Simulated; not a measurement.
Orbital-resolved density of states of ZnNi

```yaml
crystal:
  lattice:
    - [2.75418, 0.00000, 0.00000]
    - [0.00000, 2.75418, 0.00000]
    - [0.00000, 0.00000, 3.21400]
  atoms:
    - { symbol: Zn, position: [0.50000, 0.50000, 0.50000] }
    - { symbol: Ni, position: [0.00000, 0.00000, 0.00000] }
```

Atoms are numbered in the order listed.

The cell is COD entry 1538139, as deposited and not checked against the literature; nothing was relaxed. It is an old determination, and later ones may differ.

Computed with DFT, PBE, all-electron LAPW, scalar-relativistic.

Numerical set-up: a Γ-centred 15×15×13 k mesh, Fermi–Dirac smearing of 0.05 eV, basis error target 0.25 meV/atom, spin-polarised from start moments Ni2 1.5 μB (the moments died away, and the run ended non-magnetic).

States per eV for one atom of each kind, in 0.4 eV bins named by their centres, from the Fermi level, projected on a minimal set of Löwdin-orthogonalised atomic shells; orbitals are real harmonics on the Cartesian axes, equal curves share a column, and empty bins are left out, as is all above 5.8 eV, near the top of the computed bands.

Zn1 3d:

```
# E all all_up=all_dn dz2_up=dz2_dn dxz_up=dxz_dn=dyz_up=dyz_dn dx2-y2_up=dx2-y2_dn dxy_up=dxy_dn
-8.7 0.01 0.01 0.00 0.00 0.00 0.00
-8.3 0.04 0.02 0.01 0.00 0.01 0.00
-7.9 0.25 0.12 0.03 0.01 0.04 0.03
-7.5 5.29 2.64 0.30 0.47 0.84 0.57
-7.1 9.99 5.00 1.19 1.07 0.74 0.92
-6.7 7.70 3.85 0.80 0.83 0.54 0.85
-6.3 0.59 0.29 0.03 0.02 0.18 0.04
-5.9 0.15 0.08 0.02 0.01 0.02 0.02
-5.5 0.10 0.05 0.02 0.01 0.01 0.01
-5.1 0.08 0.04 0.01 0.00 0.01 0.01
-4.7 0.06 0.03 0.01 0.00 0.01 0.00
-4.3 0.06 0.03 0.01 0.00 0.02 0.00
-3.9 0.06 0.03 0.01 0.00 0.02 0.00
-3.5 0.05 0.03 0.01 0.00 0.01 0.00
-3.1 0.04 0.02 0.01 0.00 0.01 0.00
-2.7 0.06 0.03 0.01 0.00 0.01 0.00
-2.3 0.08 0.04 0.01 0.00 0.02 0.00
-1.9 0.08 0.04 0.01 0.01 0.01 0.00
-1.5 0.05 0.02 0.00 0.01 0.00 0.01
-1.1 0.10 0.05 0.00 0.02 0.00 0.02
-0.7 0.03 0.01 0.00 0.00 0.00 0.00
-0.3 0.01 0.01 0.00 0.00 0.00 0.00
0.1 0.01 0.00 0.00 0.00 0.00 0.00
0.5 0.01 0.00 0.00 0.00 0.00 0.00
0.9 0.01 0.00 0.00 0.00 0.00 0.00
1.3 0.01 0.00 0.00 0.00 0.00 0.00
3.7 0.01 0.00 0.00 0.00 0.00 0.00
```

Ni2 3d:

```
# E all all_up=all_dn dz2_up=dz2_dn dxz_up=dxz_dn=dyz_up=dyz_dn dx2-y2_up=dx2-y2_dn dxy_up=dxy_dn
-7.9 0.01 0.00 0.00 0.00 0.00 0.00
-7.5 0.11 0.06 0.02 0.01 0.02 0.00
-7.1 0.19 0.09 0.02 0.02 0.01 0.02
-6.7 0.09 0.05 0.00 0.01 0.00 0.02
-6.3 0.02 0.01 0.00 0.00 0.00 0.00
-5.9 0.03 0.01 0.00 0.00 0.00 0.00
-5.5 0.05 0.02 0.00 0.01 0.00 0.00
-5.1 0.07 0.04 0.00 0.01 0.01 0.01
-4.7 0.11 0.05 0.01 0.02 0.00 0.01
-4.3 0.17 0.08 0.01 0.03 0.00 0.02
-3.9 0.28 0.14 0.01 0.04 0.00 0.04
-3.5 0.37 0.18 0.02 0.04 0.01 0.08
-3.1 0.49 0.25 0.04 0.04 0.03 0.09
-2.7 1.40 0.70 0.08 0.18 0.08 0.18
-2.3 2.59 1.29 0.23 0.18 0.51 0.19
-1.9 4.08 2.04 0.61 0.32 0.65 0.13
-1.5 3.12 1.56 0.38 0.38 0.28 0.13
-1.1 6.89 3.44 0.47 0.85 0.25 1.02
-0.7 1.93 0.97 0.24 0.08 0.21 0.36
-0.3 0.54 0.27 0.09 0.04 0.06 0.05
0.1 0.36 0.18 0.06 0.03 0.04 0.03
0.5 0.53 0.27 0.08 0.02 0.12 0.02
0.9 0.28 0.14 0.04 0.02 0.05 0.02
1.3 0.19 0.09 0.02 0.01 0.03 0.01
1.7 0.13 0.06 0.02 0.01 0.02 0.01
2.1 0.09 0.04 0.01 0.01 0.01 0.01
2.5 0.06 0.03 0.01 0.01 0.01 0.00
2.9 0.05 0.02 0.00 0.00 0.01 0.00
3.3 0.08 0.04 0.00 0.01 0.01 0.00
3.7 0.08 0.04 0.00 0.02 0.01 0.00
4.1 0.07 0.04 0.00 0.01 0.01 0.00
4.5 0.07 0.03 0.00 0.01 0.01 0.00
4.9 0.06 0.03 0.00 0.01 0.01 0.01
5.3 0.05 0.03 0.00 0.01 0.00 0.01
```

Zn1 4s:

```
# E all all_up=all_dn
-9.9 0.02 0.01
-9.5 0.06 0.03
-9.1 0.08 0.04
-8.7 0.11 0.05
-8.3 0.14 0.07
-7.9 0.21 0.11
-7.5 0.28 0.14
-7.1 0.11 0.06
-6.7 0.11 0.05
-6.3 0.12 0.06
-5.9 0.16 0.08
-5.5 0.19 0.10
-5.1 0.21 0.10
-4.7 0.21 0.11
-4.3 0.22 0.11
-3.9 0.25 0.12
-3.5 0.18 0.09
-3.1 0.08 0.04
-2.7 0.07 0.04
-2.3 0.05 0.02
-1.9 0.04 0.02
-1.5 0.02 0.01
-1.1 0.06 0.03
-0.7 0.06 0.03
-0.3 0.06 0.03
0.1 0.05 0.03
0.5 0.07 0.03
0.9 0.07 0.04
1.3 0.07 0.03
1.7 0.06 0.03
2.1 0.05 0.03
2.5 0.04 0.02
2.9 0.04 0.02
3.3 0.11 0.06
3.7 0.13 0.07
4.1 0.12 0.06
4.5 0.13 0.06
4.9 0.15 0.08
5.3 0.12 0.06
```

Ni2 4s:

```
# E all all_up=all_dn
-9.9 0.02 0.01
-9.5 0.05 0.03
-9.1 0.07 0.04
-8.7 0.09 0.04
-8.3 0.11 0.05
-7.9 0.14 0.07
-7.5 0.30 0.15
-7.1 0.07 0.03
-6.7 0.05 0.03
-6.3 0.10 0.05
-5.9 0.11 0.06
-5.5 0.12 0.06
-5.1 0.13 0.06
-4.7 0.12 0.06
-4.3 0.10 0.05
-3.9 0.09 0.05
-3.5 0.12 0.06
-3.1 0.17 0.09
-2.7 0.24 0.12
-2.3 0.11 0.05
-1.9 0.02 0.01
-1.5 0.03 0.01
-1.1 0.07 0.04
-0.7 0.08 0.04
-0.3 0.08 0.04
0.1 0.09 0.04
0.5 0.17 0.08
0.9 0.12 0.06
1.3 0.09 0.05
1.7 0.07 0.04
2.1 0.06 0.03
2.5 0.05 0.02
2.9 0.04 0.02
3.3 0.06 0.03
3.7 0.12 0.06
4.1 0.13 0.07
4.5 0.12 0.06
4.9 0.12 0.06
5.3 0.13 0.06
```

Cost: the run behind this (2 atoms in its input) took 3.1 min (wall time) on one thread of Arm Neoverse V1. The command was `dft run input.yaml --threads 1 --pin off --max-ram 3072MiB --backend cpu --events-out ev --progress --plain --runs-dir out`. The host was shared, and the program was a development build.
